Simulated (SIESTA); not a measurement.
# TiMo: equation of state with PBEsol

Crystal: TiMo.

```
Mo Ti
1.0
     1.59357   -2.36042    0.00000
     1.59357    2.36042    0.00000
     0.00000    0.00000    4.25072
Mo Ti
1 1
Direct
  0.00000 0.00000 0.00000
  0.50000 0.50000 0.50000
```

The cell comes from a database or a generator and needn't be the stable form of this composition.

* Program: SIESTA 5.4.2
* Task: equation of state
* Functional: PBEsol
* Potentials or basis: PseudoDojo 0.4 standard (PBEsol files)
* Basis: DZP (energy shift 0.003 Ry; two zetas on semicore shells)
* Grid cutoff: 800 Ry
* Energy shift: 0.003 Ry
* k mesh: 10 × 10 × 6
* Occupations: fermi-dirac, width 0.05 eV
* Spin: no spin polarisation

The equilibrium volume is 15.54 Å³/atom, the bulk modulus at fixed shape and positions is 191 GPa and the pressure derivative of the bulk modulus is 3.7 (rough: it moves with the points fitted).

Energy against volume, from the lowest point:
| volume (Å³/atom) | energy (meV/atom) |
| --- | --- |
| 15.030 | 9.70 |
| 15.350 | 0.59 |
| 15.669 | 0.00 |
| 15.989 | 6.90 |
| 16.309 | 20.51 |
| 16.629 | 40.46 |
| 16.948 | 66.11 |

All runs of the series together: 12 min on 1 thread of Arm Neoverse V2, with other jobs on the host.

Caveat: the cell was scaled at fixed shape and fractional positions, which overstates the stiffness of a crystal with free parameters, most of all of layers and chains; the basis of atomic orbitals isn't converged, which shifts pressures, moduli and gaps.
